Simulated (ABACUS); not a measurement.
## BaO2 under changes of volume

One of the cells (16.328 Å³/atom); the others are scaled copies at fixed shape and fractional positions:

```xyz
3
Lattice="-1.9008 1.9008 3.3893 1.9008 -1.9008 3.3893 1.9008 1.9008 -3.3893" Properties=species:S:1:pos:R:3 pbc="T T T"
Ba    0.0000    0.0000    0.0000
O     0.0000    0.0000    4.1302
O     0.0000    0.0000    2.6484
```

- Program: ABACUS 3.10.1
- Functional: PBEsol
- Potentials or basis: PseudoDojo NC SR 0.4.1 PBEsol standard
- Cutoff: 1143 eV
- Density cutoff: 4572 eV
- Basis: plane waves
- k mesh: 10 × 10 × 10
- Occupations: fermi-dirac, width 0.05 eV
- Spin: no spin polarisation

```tsv
volume (Å³/atom)	energy over the lowest point (meV/atom)	pressure (GPa)	gap on the mesh (eV)	largest force (eV/Å)
15.348	?	?	?	?
15.674	3.98	3.0	1.97	0.121
16.001	0.02	0.9	2.01	0.069
16.328	0.00	-0.9	2.04	0.246
16.654	3.50	-2.6	2.08	0.412
16.981	10.15	-4.0	2.11	0.569
17.307	19.61	-5.3	2.14	0.715
```

**Question.** What does the run at 15.348 Å³/atom give?

**Answer.** Energy over the lowest point 12.36 meV/atom; pressure 5.2 GPa; gap on the mesh 1.92 eV; largest force 0.323 eV/Å.

Worked out: A Birch-Murnaghan fit of order 3 (a polynomial in V^(-2/3)) to the other rows has its minimum at 16.16 Å³/atom with B0 = V·E''(V) = 90 GPa and B' = 4.5 at fixed shape and positions, which overstates the stiffness. It gives 12.31 meV/atom at 15.348 Å³/atom, against the run's 12.36, and -dE/dV = 5.3 GPa, against 5.2. A straight line through the other rows of the gap, of slope 1.72 eV per unit of ln V (its deformation potential), extrapolates to 1.94 eV, against the run's 1.92.

Energies are extrapolated to zero smearing.

Caveats: this release of the barium file is off; spin-orbit coupling is left out, which moves the levels of the heavy elements.

A mesh can miss the band edges.

Cost: 7 timed runs behind this (PBEsol equation of state; inputs of 3 atoms) took 19 to 25 s of wall time each (median 20 s), on 4 MPI ranks of Intel Xeon 6975P-C (Granite Rapids). Launch command: `OMP_NUM_THREADS=1 mpirun -np 4 abacus > log`. The hosts were shared with other jobs, which can slow a run.
